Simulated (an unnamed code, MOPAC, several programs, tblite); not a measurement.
Energy against volume for a 6-atom cell of ZrO2 started from a crystallographic database, at fixed shape and fractional coordinates, computed by several methods (PBE and r2SCAN, where shown, with plane waves in the unnamed code); the cell shown is that of r2SCAN. With free coordinates or axes held, a curve is too stiff, and on another method's shape its minimum isn't the method's own volume. The symmetry is P4_2/nmc (No. 137, tetragonal); a = 3.601 Å, c = 5.227 Å in the conventional setting, 11.30 Å³ an atom. Around Zr lie 8 O at 2.07–2.40 Å; around O lie 4 Zr at 2.07–2.40 Å. No spin polarisation and no zero-point or thermal motion. Energies count from each curve's lowest point; fits are third-order Birch-Murnaghan.

```cif
data_structure
_symmetry_space_group_name_H-M 'P4_2/nmc:1'
_symmetry_Int_Tables_number 137
_cell_length_a 3.6010
_cell_length_b 3.6010
_cell_length_c 5.2272
_cell_angle_alpha 90.000
_cell_angle_beta 90.000
_cell_angle_gamma 90.000
_cell_volume 67.78
loop_
_atom_site_label
_atom_site_type_symbol
_atom_site_symmetry_multiplicity
_atom_site_Wyckoff_symbol
_atom_site_fract_x
_atom_site_fract_y
_atom_site_fract_z
_atom_site_occupancy
Zr1 Zr 2 a 0.00000 0.00000 0.00000 1
O1 O 4 d 0.00000 0.50000 0.19697 1
```

light PBE (260 eV and a coarse mesh), on the shape of the cell shown:
```csv
V (Å³/atom),E (meV/atom)
10.393,79.40
10.845,34.45
11.297,0.00
11.749,23.75
12.201,45.20
12.653,76.11
```
The points scatter about the fit by more than 0.3 meV an atom, since at so low a cutoff the number of plane waves jumps with the volume, so no fit is quoted.

GFN2-xTB (tblite), on the shape of the cell shown, as a cluster of 108 atoms at the zone centre:

| V (Å³/atom) | E (meV/atom) |
| --- | --- |
| 9.941 | 129.76 |
| 10.619 | 50.85 |
| 11.297 | 11.63 |
| 11.975 | 0.00 |
| 12.653 | 8.45 |

This method gives a far smaller gap than DFT, or none.
V₀ = 11.99 Å³ an atom and B₀ = 81 GPa.

PBE, on the shape of its own relaxed cell:

| V (Å³/atom) | E (meV/atom) |
| --- | --- |
| 10.852 | 32.74 |
| 11.198 | 7.78 |
| 11.544 | 0.00 |
| 11.891 | 6.99 |
| 12.237 | 26.55 |

V₀ = 11.54 Å³ an atom and B₀ = 227 GPa.

Problem. r2SCAN, on the shape of its own relaxed cell, gives
```tsv
V (Å³/atom)	E (meV/atom)
10.619	35.12
10.958	8.36
11.297	0.00
11.636	7.41
11.975	28.34
```
What equilibrium volume and bulk modulus follow?

Solution. V₀ = 11.30 Å³ an atom and B₀ = 248 GPa.

PM7 (MOPAC), on the shape of the cell shown, as a cluster of 108 atoms at the zone centre:
```tsv
V (Å³/atom)	E (meV/atom)
9.941	197.87
10.619	51.73
11.297	0.00
11.975	14.41
12.653	64.10
```
The points scatter about the fit by more than 0.3 meV an atom, so no fit is quoted.

Wall time of the runs, where recorded: PBE single point in the unnamed code (11 runs, 6 atoms), 0.58 to 2.1 s each on 2 threads; r2SCAN single point in the unnamed code (5 runs, 6 atoms), 4.3 to 5.1 s each on 2 threads. They ran on Arm Neoverse V1. Each time covers all that its run computed. The hosts were shared with other jobs. The unnamed code was a development build.
